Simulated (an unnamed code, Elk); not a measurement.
BaO: Fourier components of the all-electron density

```
CELL_PARAMETERS angstrom
0.00000 2.75000 2.75000
2.75000 0.00000 2.75000
2.75000 2.75000 0.00000
ATOMIC_POSITIONS crystal
Ba 0.00000 0.00000 0.00000
O 0.50000 0.50000 0.50000
```

Atoms are numbered in the order listed.

The conventional cell has a = 5.500 Å, b = 5.500 Å, c = 5.500 Å, α = 90.00°, β = 90.00°, γ = 90.00°. Ba (atom 1) is surrounded by 6 O at 2.75 Å. Around O (atom 2) lie 6 Ba at 2.75 Å.

The cell is COD entry 5910030, as deposited and not checked against the literature; nothing was relaxed. It differs from other determinations.

No spin–orbit coupling, which matters for the heavy atoms here.

Computed with Elk 11.2.3 with local patches, DFT, PBE, all-electron APW+lo, Dirac cores, scalar-relativistic bands.

Numerical set-up: a Γ-centred 8×8×8 k mesh, Fermi–Dirac smearing of 0.0272 eV, R·Kmax = 8 on the mean sphere radius, lmax = 10, no spin polarisation; local orbitals for empty d or f shells were added to the species files; the unnamed code's LAPW agrees with Elk's plain run of this crystal within 0.15 eV in the gap (where the two part, Elk's levels and gaps are left out).

|F| is in electrons for the cell listed above (2 atoms), for atoms at rest (no thermal factor, no anomalous dispersion); h k l refer to that cell's reciprocal vectors, one member of each set of equal d and |F|.

| h k l | count | d (Å) | sin θ/λ (1/Å) | F modulus (e) |
| --- | --- | --- | --- | --- |
| 1 0 0 | 8 | 3.1754 | 0.157 | 40.69 |
| 1 0 1 | 6 | 2.7500 | 0.182 | 52.15 |
| 1 0 -1 | 12 | 1.9445 | 0.257 | ? |
| 2 1 2 | 24 | 1.6583 | 0.302 | 34.44 |
| 0 2 0 | 8 | 1.5877 | 0.315 | 41.68 |
| 2 0 2 | 6 | 1.3750 | 0.364 | ? |
| 1 3 1 | 24 | 1.2618 | 0.396 | 30.96 |
| 1 2 3 | 24 | 1.2298 | 0.407 | 36.46 |
| 3 3 2 | 24 | 1.1227 | 0.445 | 34.63 |
| 3 0 2 | 24 | 1.0585 | 0.472 | 28.47 |
| 3 0 0 | 8 | 1.0585 | 0.472 | 28.49 |
| 0 2 -2 | 12 | 0.9723 | 0.514 | ? |
| 1 -2 2 | 48 | 0.9297 | 0.538 | 26.49 |
| 0 3 3 | 6 | 0.9167 | 0.545 | 30.52 |
| 1 4 1 | 24 | 0.9167 | 0.545 | 30.54 |
| 3 4 1 | 24 | 0.8696 | 0.575 | 29.46 |
| 3 -1 -1 | 24 | 0.8387 | 0.596 | 24.82 |
| 2 -2 -2 | 24 | 0.8292 | 0.603 | 28.51 |
| 4 4 4 | 8 | 0.7939 | 0.630 | 27.65 |
| 5 3 3 | 24 | 0.7702 | 0.649 | 23.40 |

**Question.** Fill in the row 0 2 -2.

**Answer.** |F| = 31.72 e.

**Question.** Fill in the row 1 0 -1.

**Answer.** |F| = 45.77 e.

**Question.** Fill in the row 2 0 2.

**Answer.** |F| = 38.72 e.

**Question.** What is F(000)?

**Answer.** The number of electrons in the cell, 64.

Wall times with 2 atoms in the input: unnamed code, 20 s on one thread of Intel Xeon Platinum 8488C (Sapphire Rapids). The times give a sense of scale. The hosts were shared with other jobs. The unnamed code was a development build.
